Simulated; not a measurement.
Debugging relaxations under a series of pressures of YZn, space group Pm-3m (unnamed code's Python interface).

Script `yzn_compress.py`:
```python
"""Volume and enthalpy of YZn against pressure."""

import dft as az
import numpy as np

def edges_and_angles(cell):
    cell = np.asarray(cell)
    a, b, c = np.linalg.norm(cell, axis=1)
    cosines = cell[1] @ cell[2] / (b * c), cell[0] @ cell[2] / (a * c), cell[0] @ cell[1] / (a * b)
    return (a, b, c, *np.degrees(np.arccos(cosines)))


def main() -> None:
    xtal = (
        az.Lattice.of((3.56, 0.0, 0.0), (0.0, 3.56, 0.0), (0.0, 0.0, 3.56))
        .atom("Y", (0.0, 0.0, 0.0))
        .atom("Zn", (0.5, 0.5, 0.5))
    )

    calc = (
        xtal.calculation()
        .kpoints(6)
        .basis(510)
        .occupations("Fermi-Dirac", width=0.15)
        .functional("lda")
    )

    # H = F + PV, with 1 GPa A^3 = 1/160.21766 eV
    rows = []
    for pressure in [-2, 0, 2, 5, 10]:
        done = calc.relax(cell=True, pressure=pressure, force_tolerance=-0.01, max_steps=30).run()
        cell = done.lattice.cell_ang
        n_atoms = len(done.lattice.sites)
        volume = abs(np.linalg.det(cell)) / n_atoms
        enthalpy = done.report["free_energy_ev"] / n_atoms + pressure * volume / 160.21766
        rows.append((pressure, volume, enthalpy, *edges_and_angles(cell)))
        print(f"{pressure} GPa done: {volume:.4f} A^3/atom")

    print(" P (GPa)  V (A^3/atom)  H (eV/atom)     a       b       c")
    for row in rows:
        print("{:8.1f} {:12.4f} {:14.5f} {:7.4f} {:7.4f} {:7.4f}".format(*row[:6]))
    p, v = np.array([row[0] for row in rows], float), np.array([row[1] for row in rows])
    print("mean bulk modulus between rows (GPa):", np.round(-np.diff(p) / np.diff(np.log(v)), 1))


if __name__ == "__main__":
    main()
```

```console
$ python yzn_compress.py
Traceback (most recent call last):
  File "yzn_compress.py", line 47, in <module>
    main()
    ~~~~^^
  File "yzn_compress.py", line 31, in main
    done = calc.relax(cell=True, pressure=pressure, force_tolerance=-0.01, max_steps=30).run()
  ...
dft.RefusalError: invalid value for `relax.f_tol`: must be finite and > 0; got -0.01 eV/Å
```
(Library frames cut from the traceback.)

Find the fault and give the corrected script.

The fault: force tolerance negative. The correction:

```diff
--- before
+++ after
@@ -30,3 +30,3 @@
     for pressure in [-2, 0, 2, 5, 10]:
-        done = calc.relax(cell=True, pressure=pressure, force_tolerance=-0.01, max_steps=30).run()
+        done = calc.relax(cell=True, pressure=pressure, force_tolerance=0.02, max_steps=30).run()
         cell = done.lattice.cell_ang
```

With that change:

```console
$ python yzn_compress.py
-2 GPa done: 21.6087 A^3/atom
0 GPa done: 20.9874 A^3/atom
2 GPa done: 20.4499 A^3/atom
5 GPa done: 19.7353 A^3/atom
10 GPa done: 18.7751 A^3/atom
 P (GPa)  V (A^3/atom)  H (eV/atom)     a       b       c
    -2.0      21.6087    -3496.58377  3.5093  3.5093  3.5093
     0.0      20.9874    -3496.31802  3.4753  3.4753  3.4753
     2.0      20.4499    -3496.05953  3.4454  3.4454  3.4454
     5.0      19.7353    -3495.68357  3.4048  3.4048  3.4048
    10.0      18.7751    -3495.08333  3.3487  3.3487  3.3487
mean bulk modulus between rows (GPa): [ 68.6  77.1  84.3 100.2]
```

Reading the output:
- Absolute energies stand on the zero of these potentials, so only differences at equal settings mean something.
- At a fixed pressure a relaxation lowers the enthalpy F + PV, while F alone can rise.
- The mesh is modest for a metal, so energies can be off by several to tens of meV an atom and pressures by half a GPa or more; differences at equal mesh fare better.
- The smearing is wide enough that free energy and stress hold a thermal part of the electrons.
- The structure is a deposited one; some such entries were measured under pressure or heat, so a shift against it needn't be the functional's error alone.
- Symmetry holds the cell in this phase, whether or not it is the stable one at each pressure.
- Wall time of the script: 24 s on 1 thread of Arm Neoverse V2 (shared host), peak memory 0.39 GiB.

(Lines on the test bed's own set-up are left out of the output.)
